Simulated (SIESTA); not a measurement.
ZrO2: single point with PBE

**Experimental background.**

From “The Role of Oxygen Vacancies in Phase Transition and the Optical Absorption Properties within Nanocrystalline ZrO2”, 2024, pmc:11173411, for a bulk crystal of ZrO2: band gap 5.83 eV (direct).

Crystal: ZrO2.

```xyz
12
Lattice="5.1487 0.0000 0.0000 0.0000 5.2023 0.0000 -0.8478 0.0000 5.2552" Properties=species:S:1:pos:R:3 pbc="T T T"
Zr    0.8210    2.3946    3.7259
Zr    3.0560    4.9958    4.1568
Zr    3.4799    2.8077    1.5293
Zr    1.2449    0.2065    1.0983
O    -0.3601    0.8766    4.4474
O     4.2372    3.4777    3.4353
O     4.6611    4.3257    0.8077
O     0.0637    1.7246    1.8199
O     1.4816    3.8710    5.1459
O     2.3954    1.2699    2.7369
O     2.8193    1.3313    0.1093
O     1.9055    3.9324    2.5183
```

```yaml
Program: SIESTA 5.4.2
Task: single point
Functional: PBE
Potentials_or_basis: PseudoDojo 0.4 standard (PBE files)
Basis: DZP (energy shift 0.003 Ry; two zetas on semicore shells)
Grid_cutoff: 800 Ry
Energy_shift: 0.003 Ry
k_mesh: 4 × 4 × 4
Occupations: fermi-dirac, width 0.05 eV
Spin: no spin polarisation
```

```yaml
Pressure: 10.5 GPa
Largest_force: 0.350 eV/Å
Band_gap_on_the_k_mesh: 3.46 eV, indirect (least direct gap 3.54 eV)
```

Forces in eV/Å, atoms in the order of the input:
```
Zr   0.248 -0.060  0.239
Zr  -0.248 -0.060 -0.239
Zr  -0.248  0.060 -0.239
Zr   0.248  0.060  0.239
O   -0.058  0.005 -0.137
O    0.058  0.005  0.137
O    0.058 -0.005  0.137
O   -0.058 -0.005 -0.137
O   -0.135 -0.098  0.061
O    0.135 -0.098 -0.061
O    0.135  0.098 -0.061
O   -0.135  0.098  0.061
```

Stress tensor (GPa, compression positive):
```
10.77  0.00  0.07
 0.00 10.94  0.00
 0.07  0.00  9.70
```

Levels at points of the mesh, in eV from the valence-band top:
```csv
k point,band 44,band 45,band 46,band 47,band 48,band 49,band 50,band 51,band 52,band 53
"(0.00, 0.00, 0.00)",-0.89,-0.60,-0.53,-0.25,0.00,3.84,4.14,4.46,4.71,4.79
"(0.50, 0.00, 0.00)",-0.92,-0.75,-0.59,-0.44,-0.08,3.46,4.34,4.41,4.55,4.97
"(0.00, 0.50, 0.00)",-1.09,-0.88,-0.88,-0.46,-0.46,4.34,4.34,4.68,4.68,5.06
"(0.50, 0.50, 0.00)",-1.39,-0.97,-0.97,-0.59,-0.59,4.13,4.13,4.41,4.41,5.18
"(0.00, 0.00, 0.50)",-1.07,-0.82,-0.82,-0.48,-0.48,4.06,4.06,4.31,4.31,5.26
"(0.50, 0.00, 0.50)",-1.29,-0.96,-0.96,-0.50,-0.50,3.65,3.65,4.71,4.71,4.92
"(0.00, 0.50, 0.50)",-0.93,-0.91,-0.91,-0.69,-0.69,4.15,4.15,4.30,4.30,5.01
"(0.50, 0.50, 0.50)",-1.23,-1.06,-1.06,-0.73,-0.73,3.91,3.91,4.44,4.44,4.85
```

Run time: 3 min on 1 thread of Intel(R) Xeon(R) 6975P-C (Granite Rapids) (shared host), peak memory 0.86 GiB.

A measured direct gap of ZrO2 is 5.83 eV (direct; quoted in “The Role of Oxygen Vacancies in Phase Transition and the Optical Absorption Properties within Nanocrystalline ZrO2”, 2024, pmc:11173411); the calculated 3.54 eV misses it by -2.29 eV. Spin-orbit coupling on Zr is left out. The value is that of PBE in an atomic basis (PseudoDojo 0.4 standard (PBE files), DZP (energy shift 0.003 Ry; two zetas on semicore shells)), whose error adds to the functional's, on a finite k mesh, which can miss the band edges, without temperature or zero-point motion. Semilocal functionals fall short of measured gaps as a rule.

Caveat: the basis of atomic orbitals isn't converged, which shifts pressures, moduli and gaps.
